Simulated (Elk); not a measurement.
Runs of Elk 11.2.3 (patched build) on Cu2O (Cuprite). The structure is cubic, space group Pn-3m (No. 224). Conventional cell: a = 4.260 Å, b = 4.260 Å, c = 4.260 Å, α = 90.00°, β = 90.00°, γ = 90.00°. Cu (site symmetry -3m) is surrounded by 2 O at 1.84 Å. Around O (site symmetry -43m) lie 4 Cu at 1.84 Å. 

| task | level | potentials or basis | cell | k mesh | muffin-tin radii | gmaxvr | lmaxapw | nxlo | lorbcnd | rgkmax | mesh quality | gap on the mesh (eV) | V0 of scaled cells (Å³/atom) | B0 (GPa) |
| --- | --- | --- | --- | --- | --- | --- | --- | --- | --- | --- | --- | --- | --- | --- |
| equation of state | revPBE+D3(BJ) | APW+lo converged | as given | 4 × 4 × 4 | Cu 1.85, O 1.39 bohr | 20 | 10 | 2 | yes | 10 | coarse | - | (a) | 121 |
| equation of state | RPBE+D4 | APW+lo converged | as given | 5 × 5 × 5 | O 1.39, Cu 1.85 bohr | 20 | 10 | 2 | yes | 10 | not flagged | - | 12.84 | 120 |
| equation of state | revPBE+D3 | APW+lo converged | as given | 4 × 4 × 4 | Cu 1.85, O 1.39 bohr | 20 | 10 | 2 | yes | 10 | coarse | - | 13.18 | (b) |
| single point | PBE | APW+lo | as given | 6 × 6 × 6 | Cu 1.85, O 1.39 bohr | 14 | 9 | - | - | 8 | not flagged | 0.54 | - | - |
| single point | OLYP | APW+lo with conduction local orbitals | cell strained at random at fixed volume | 5 × 5 × 5 | O 1.38, Cu 1.85 bohr | 14 | 9 | - | yes | 8 | not flagged | 0.50 | - | - |

Alike in all rows: no spin polarisation; smearing fermi-dirac 0.05 eV.

Q: Estimate the missing entries.

A: (a) 12.75; (b) 101.

Caveats: some runs use coarse meshes; the run has no spin polarisation (some runs); some core charge leaks from the spheres (some runs); an odd mesh through Γ misses points on the zone boundary, where band edges often lie (some runs).

Wall time of the runs with 6 atoms in the input: PBE single point, 2 min; OLYP single point, 7 min; revPBE+D3(BJ) equation of state, 18 min; RPBE+D4 equation of state, 38 min. They ran on 8 threads of various AMD EPYC, Arm Neoverse and Intel Xeon processors. Each time covers all that its run computed. The hosts were shared with other jobs, which can slow a run.
